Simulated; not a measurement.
# ScF3: competing structures

Level of theory: DFT r2SCAN, scalar-relativistic, plane waves, PAW. Settings: cutoff 500 eV, Γ-centred meshes no coarser than 0.19 Å⁻¹ for metals and 0.3 Å⁻¹ for insulators (2π included), Gaussian smearing.

Temperature and zero-point effects are left out. Only the structures computed here compete, so a lower one can exist. No run is spin-polarised.

| # | started from | space group | atoms | V (Å³/atom) | ΔE (meV/atom) | gap on mesh (eV) |
| --- | --- | --- | --- | --- | --- | --- |
| 1 | database cell | Pm-3m (No. 221) | 4 | 16.4 | 0 | 6.98 |
| 2 | A15 type | Pm-3n (No. 223) | 8 | 9.3 | 563 | 3.34 |

The lowest structure: Space group Pm-3m (No. 221), cubic, a = 4.031 Å. Around Sc lie 6 F at 2.02 Å; around F lie 2 Sc at 2.02 Å. Its energy against the elements is -4.266 eV/atom. Formation energies are uncorrected and refer to the lowest elemental structures computed at the same level (F₂ as a molecule).

```cif
data_structure
_symmetry_space_group_name_H-M 'Pm-3m'
_symmetry_Int_Tables_number 221
_cell_length_a 4.0307
_cell_length_b 4.0307
_cell_length_c 4.0307
_cell_angle_alpha 90.000
_cell_angle_beta 90.000
_cell_angle_gamma 90.000
_cell_volume 65.49
loop_
_atom_site_label
_atom_site_type_symbol
_atom_site_symmetry_multiplicity
_atom_site_Wyckoff_symbol
_atom_site_fract_x
_atom_site_fract_y
_atom_site_fract_z
_atom_site_occupancy
Sc1 Sc 1 a 0.00000 0.00000 0.00000 1
F1 F 3 d 0.00000 0.00000 0.50000 1
```

The second: Space group Pm-3n (No. 223), cubic, a = 4.200 Å. Sc is coordinated by 12 F at 2.35 Å; F is coordinated by 2 F at 2.10 Å, 4 Sc at 2.35 Å and 8 F at 2.57 Å.

Time and hardware: 6 of the runs behind this (inputs of 2 to 8 atoms) took 8.8 to 45 s of wall time each (median 20 s), on 1 to 2 threads of Arm Neoverse V1 or Arm Neoverse V2 (where recorded). Launch command of the longest: `dft run input.yaml --threads 1 --pin off --max-ram 2560MiB --backend cpu --events-out ev --progress --plain --runs-dir out`. Some hosts were shared with other jobs. The program was a development build.
